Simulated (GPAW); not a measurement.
HgPt in GPAW: convergence with k mesh

Input of the first run (k mesh 3 × 3 × 2); the others differ in this setting and in those tied to it:

File run.py:

```python
import json
import numpy as np
from ase import Atoms
from ase.calculators.mixing import SumCalculator
from ase.constraints import FixSymmetry
from ase.io import write
from ase.optimize import BFGS
from dftd4.ase import DFTD4
from phonopy import Phonopy
from phonopy.structure.atoms import PhonopyAtoms
from gpaw import GPAW

atoms = Atoms(['Hg', 'Pt'],
              cell=[[2.971, 0.0, 0.0],
                    [0.0, 2.971, 0.0],
                    [0.0, 0.0, 3.825]],
              scaled_positions=[[0.0, 0.0, 0.0],
                                [0.5, 0.5, 0.5]],
              pbc=True)

calc = GPAW(mode='lcao',
            h=0.16,
            basis='dzp',
            xc='PBE',
            kpts={'size': (3, 3, 2), 'gamma': True},
            occupations={'name': 'fermi-dirac', 'width': 0.05},
            convergence={'density': 1e-06},
            maxiter=150,
            txt='gpaw.txt')
atoms.calc = SumCalculator([calc, DFTD4(method='pbe')])
atoms.set_constraint(FixSymmetry(atoms))
BFGS(atoms, trajectory='relax.traj', logfile='-').run(fmax=0.005, steps=40)
atoms.set_constraint()
energy = atoms.get_potential_energy()
forces = atoms.get_forces()
calc.write('gs.gpw')
write('result.traj', atoms)
print('Cell:', atoms.cell.cellpar().round(4))
print(atoms.get_scaled_positions().round(5))

def force_constants(scale):
    unit = PhonopyAtoms(symbols=atoms.get_chemical_symbols(), cell=atoms.cell[:] * scale**(1 / 3),
                        scaled_positions=atoms.get_scaled_positions())
    ph = Phonopy(unit, supercell_matrix=np.diag([1, 1, 1]), primitive_matrix=np.eye(3), symprec=1e-4)
    ph.generate_displacements(distance=0.02)
    forces = []
    for i, sc in enumerate(ph.supercells_with_displacements):
        a = Atoms(sc.symbols, cell=sc.cell, scaled_positions=sc.scaled_positions, pbc=True)
        c = GPAW(mode='lcao',
                 h=0.16,
                 basis='dzp',
                 xc='PBE',
                 kpts={'size': (3, 3, 2), 'gamma': True},
                 occupations={'name': 'fermi-dirac', 'width': 0.05},
                 convergence={'density': 1e-06},
                 maxiter=150,
                 txt=f'disp-{scale:.3f}-{i:02d}.txt')
        a.calc = SumCalculator([c, DFTD4(method='pbe')])
        f = a.get_forces()
        forces.append(f - f.mean(axis=0))
        print(f'displacement {i}: drift', f.mean(axis=0).round(5), flush=True)
    ph.forces = forces
    ph.produce_force_constants()
    ph.symmetrize_force_constants()
    return ph

qpoints = [[0.0, 0.0, 0.0]]
results = {}
for scale in [1.0]:
    ph = force_constants(scale)
    ph.run_qpoints(qpoints)
    nu = ph.qpoints.frequencies * 33.35641  # THz to cm^-1
    results[f'{scale:.3f}'] = nu.tolist()
    for qp, f in zip(qpoints, nu):
        print(scale, np.round(qp, 4), f.round(2))
json.dump(results, open('phonons.json', 'w'))
```

Potentials or basis: GPAW PAW data sets (gpaw-data 1.2.1), lcao:dzp.

The run is started by

```console
$ OMP_NUM_THREADS=1 python run.py
```

Hardware: 1 thread of Arm Neoverse V2 (shared host).

| k mesh | energy less the tightest run, at zero smearing (meV/atom) | highest phonon frequency (cm⁻¹) | SCF cycles | CPU time (s) | peak memory (GiB) |
| --- | --- | --- | --- | --- | --- |
| 3 × 3 × 2 | -89.89 | 172 | 11 | 490 | 0.47 |
| 3 × 3 × 3 | 46.26 | 173 | 11 | 560 | 0.47 |
| 4 × 4 × 3 | 52.97 | 177 | 11 | 1100 | 0.5 |
| 6 × 6 × 4 | 0.00 | 177 | 11 | 2800 | 0.52 |

Against the tightest run, the highest phonon frequency stays within 2 cm⁻¹ from 4 × 4 × 3 on. Not settled before the last step: the energy (to 1 meV/atom). Meshes of other sizes hit other points, so gaps and Fermi surfaces needn't settle smoothly. The tightest run that finished is the yardstick and may itself not be fully converged.

Caveat, for the tightest run too: the k mesh is coarse (spacing up to 0.41 Å⁻¹), so the values aren't converged; the basis of atomic orbitals isn't converged, which shifts pressures, moduli and gaps. Spin-orbit coupling is left out, which matters for the levels of Hg, Pt.
